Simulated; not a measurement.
## A series in volume scale on Re

Periodic Kohn-Sham DFT of a crystal at fixed atoms, scaled to volume_scale times the given cell; pressure positive in compression, energy less spherical unpolarised free atoms, largest_vzz the field gradient of largest size among the nuclei. The results are calculated, by an electronic-structure code.

The cell before it is scaled or strained (space group Fm-3m, No. 225):
```
CELL_PARAMETERS angstrom
0.00000 1.97500 1.97500
1.97500 0.00000 1.97500
1.97500 1.97500 0.00000
ATOMIC_POSITIONS crystal
Re 0.00000 0.00000 0.00000
```

Settings of every row: method all-electron LAPW; functional PBE; relativity scalar; k mesh 14x14x14; filling fermi-dirac; smearing width 0.03 eV; basis error target 1 meV/atom; nucleus gaussian.

Atom start moment: 0 on all atoms.

Limits: cell far from its zero-pressure volume; no spin-orbit coupling on heavy atoms.

```csv
row,volume scale,V (Å³/atom),pressure (GPa),energy less free atoms (eV/atom)
1,0.94,14.483,13.613,-11.4502
2,0.9405,14.491,13.392,-11.4509
3,0.96,14.791,5.225,-11.4682
4,0.97,14.945,?,?
5,0.98,15.099,-2.291,-11.4709
6,1,15.407,-9.027,-11.4599
7,1.01,15.562,-12.129,-11.4497
8,1.02,15.716,-15.066,-11.4366
9,1.03,15.87,-17.844,-11.4207
10,1.04,16.024,-20.471,-11.4023
11,1.06,16.332,-25.295,-11.3582
```

Question: what pressure and energy less free atoms should row 4 give?

Worked fit of pressure. Take u = (V_r/V)^(2/3) − 1 with V_r = 15.485 Å³ an atom, which is twice the finite (Eulerian) strain; such expansions in the strain, on which the Birch-Murnaghan equation of state is built, carry the rest volume and the bulk modulus. The shown rows have u = 0.04561, 0.04522, 0.03104, 0.01697, 0.00337, -0.0033, -0.00982, -0.01624, -0.02255, -0.03488. Least squares give pressure = −10.6115 + 467.012 × u + 1357.19 × u² + 1121 × u³ GPa; a parabola predicts inner rows, each left out in turn, worse (root mean square 0.021 against 0.007 GPa). The rows lie off it by -0.006, 0.006, -0.001, -0.001, -0.005, 0.009, 0.002, -0.001, -0.006, 0.002 (root mean square 0.0047 GPa). The pressure vanishes at u = 0.0214, or V = 15 Å³ an atom, and there the bulk modulus at fixed shape and fractions is B = −V dP/dV = (2/3)(1 + u) dP/du = 359 GPa. The withheld row has u = 0.02395, so the fit gives −10.6115 + 467.012 × (0.02395) + 1357.19 × (0.02395)² + 1121 × (0.02395)³ = 1.367 GPa.

The calculation gave 1.364 GPa. The fit lies 0.003 GPa (0.0077 % of the column's range) above it; its largest miss of a shown row is 0.009 GPa.

Worked fit of energy less free atoms. Take u = (V_r/V)^(2/3) − 1 with V_r = 15.485 Å³ an atom, which is twice the finite (Eulerian) strain; such expansions in the strain, on which the Birch-Murnaghan equation of state is built, carry the rest volume and the bulk modulus. The shown rows have u = 0.04561, 0.04522, 0.03104, 0.01697, 0.00337, -0.0033, -0.00982, -0.01624, -0.02255, -0.03488. Least squares give energy less free atoms = −11.45514 − 1.5387 × u + 35.801 × u² + 6.7 × u³ eV/atom; a parabola predicts inner rows, each left out in turn, worse (root mean square 0.0001 against 2.6e-05 eV/atom). All shown rows lie on it to the printed digit. Its lowest point lies at u = 0.0214, or V = 15 Å³ an atom, and the curvature there gives the bulk modulus at fixed shape and fractions, B = (4/9)(1 + u)² E″(u)/V = 359 GPa. The withheld row has u = 0.02395, so the fit gives −11.45514 − 1.5387 × (0.02395) + 35.801 × (0.02395)² + 6.7 × (0.02395)³ = -11.4714 eV/atom.

The calculation gave -11.4713 eV/atom. The fit lies 0.0001 eV/atom (0.088 % of the column's range) below it, one unit of the last digit.

Cost: 11 timed runs behind this needed 9.6 to 14 s of wall time each (median 11 s), on one thread of Arm Neoverse V2. Launch command: `dft run input.yaml --threads 1 --pin off --max-ram 3072MiB --backend cpu --events-out ev --progress --plain --runs-dir out`. The hosts were shared, and the program was a development build.
